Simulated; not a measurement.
The system is ReSe2.

```
Re Se
1.0
     6.60650    0.00000    0.00000
    -3.25054    5.88107    0.00000
    -1.73319   -1.20207    6.38798
Re Se
4 8
Cartesian
  -1.4743 3.4930 3.2304
  3.0970 1.1860 3.1576
  1.4531 3.4964 3.2342
  0.1697 1.1826 3.1537
  -3.2875 4.8131 1.8595
  4.9103 -0.1341 4.5284
  -3.3100 2.8169 4.9698
  4.9327 1.8621 1.4181
  -0.0416 2.8296 4.9647
  1.6643 1.8494 1.4232
  0.0158 4.8131 1.8595
  1.6070 -0.1341 4.5284
```

Base run:

| Item | Value |
| --- | --- |
| Program | unnamed code |
| Functional | HSE06 |
| Potentials or basis | built-in PAW |
| Cutoff | 420 eV |
| Density cutoff | 1680 eV |
| k mesh | 4 × 4 × 4 |
| Occupations | fixed |
| Spin | no spin polarisation |

Its results: band gap on the k mesh 1.26 eV, indirect (least direct gap 1.46 eV); largest force 2.355 eV/Å.

The run is repeated on the same cell with these changes: functional from HSE06 to PBE0; level from hse06 to pbe0. What comes out?

Band gap on the k mesh 1.93 eV, indirect (least direct gap 2.13 eV); largest force 2.381 eV/Å.

Caveats: spin-orbit coupling is left out, which moves the levels of the heavy elements; the PAW data sets come from PBE, with cores solved anew for the run's functional, which leaves a small shift of forces and pressure; forces of over 1 eV/Å show positions far from the minimum, so gaps and moduli don't describe the material at rest.

Not every run made on this cell is shown here.

Wall times with 12 atoms in the input: HSE06 band structure, 4.1 min; PBE0 band structure, 4.3 min. They ran on one NVIDIA H100 GPU, with 2 threads of AMD EPYC 7R13 (Zen 3). Each time covers all that its run computed. The hosts were shared, and the program was a development build.
